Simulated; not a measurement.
**Trial inputs on AuCN**

The reference input for the program (plane-wave DFT with PAW):

```yaml
crystal:
  lattice:
    - [3.661579871, 0.0, 0.0]
    - [-1.8307899355, 3.1710211862, 0.0]
    - [0.0, 0.0, 5.113458]
  atoms:
    - { symbol: C, position: [0.0, 0.0, 0.39928] }
    - { symbol: Au, position: [0.0, 0.0, 0.019144] }
    - { symbol: "N", position: [0.0, 0.0, 0.627577] }
basis:
  ecutwfc: 420
kpoints:
  mp_grid: { grid: [6, 6, 4] }
hamiltonian:
  xc: pbe
scf:
  occupations: { method: gaussian, width: 0.1 }
output:
  forces: true
  stress: true
  eigenvalues: true
```

Command:

```bash
dft run input.yaml --threads 1 --pin off --max-ram 1331MiB --backend cpu --events-out ev --progress --plain --runs-dir out
```

The run converges in 7 SCF iterations on 21 irreducible k-points: pressure -0.92 GPa, largest force 0.195 eV/Å, gap on the sampled k-points 1.85 eV.

Settings here are deliberately varied, not converged. Each trial's input is given as a difference from the reference's; energies are extrapolated to zero smearing where there is one, and pressure is positive in compression. Charged cells sit in a uniform background, and their pressures hang on that convention.

**Question.** Trial 1:

```diff
 kpoints:
-  mp_grid: { grid: [6, 6, 4] }
+  mp_grid: { grid: [3, 3, 1], shift: [0.25, 0.25, 0.25] }
```

What does the program give?

**Answer.** The run converges in 7 SCF iterations on 6 irreducible k-points: energy 34.9 meV per atom below the reference, pressure -1.35 GPa, largest force 0.488 eV/Å, gap on the sampled k-points 3.30 eV. It warns that the mesh lowers the symmetry.

**Question.** Trial 2:

```diff
 hamiltonian:
-  xc: pbe
+  xc: revpbe
```

What happens?

**Answer.** The run converges in 8 SCF iterations on 21 irreducible k-points: pressure 0.99 GPa, largest force 0.116 eV/Å, gap on the sampled k-points 1.94 eV. Forces of revPBE on these PAW sets can be off by 10 %.

**Question.** Trial 3:

```diff
+total_charge: -2
 hamiltonian:
-  xc: pbe
+  xc: revpbe
 scf:
+  lower_state_search: "off"
```

What happens?

**Answer.** The run converges in 10 SCF iterations on 21 irreducible k-points: pressure 7.24 GPa (with the neutralising background of the charged cell), largest force 6.142 eV/Å, no gap.

**Question.** Trial 4:

```diff
 hamiltonian:
-  xc: pbe
+  xc: pw92
+  dispersion: none
 scf:
+  max_iter: 30
+  convergence: { dr2_threshold: "1e-5 eV" }
```

What does the program give?

**Answer.** The run converges in 6 SCF iterations on 21 irreducible k-points: pressure -6.41 GPa, largest force 0.229 eV/Å, gap on the sampled k-points 1.73 eV. It warns that the SCF threshold is loose for the forces; that the SCF threshold is loose for the stress.

**Question.** Trial 5:

```diff
 kpoints:
-  mp_grid: { grid: [6, 6, 4] }
+  mp_grid: { kspacing: 0.89 }
 scf:
+  n_extra_bands: 3
 output:
+  polarization: {}
+magnetization:
+  spin_polarized: true
+  initial_magnetization: 6.0
```

What happens?

**Answer.** The program refuses the input:

```text
Error: output.polarization with scf.occupations: <smearing|tetrahedron|explicit> — the Berry phase is that of a manifold of filled bands, the same in number at every k-point — a smearing, tetrahedron or explicit fill defines no such manifold; use scf.occupations.method: fixed on an insulating deck
```

**Question.** Trial 6:

```diff
+total_charge: 0.25
 hamiltonian:
-  xc: pbe
+  xc: revpbe
```

What does the program give?

**Answer.** The run converges in 8 SCF iterations on 21 irreducible k-points: pressure 0.11 GPa (with the neutralising background of the charged cell), largest force 0.289 eV/Å, no gap.

Cost: 6 of the runs behind this (inputs of 3 atoms) needed 1.7 to 4.9 s of wall time each (median 4 s), on one thread (processor not recorded). For example: PBE single point (2 runs), 1.7 to 1.9 s each; revPBE single point (3 runs), 3.7 to 4.9 s each. The times give a sense of scale, and aren't a controlled comparison. The program was a development build.
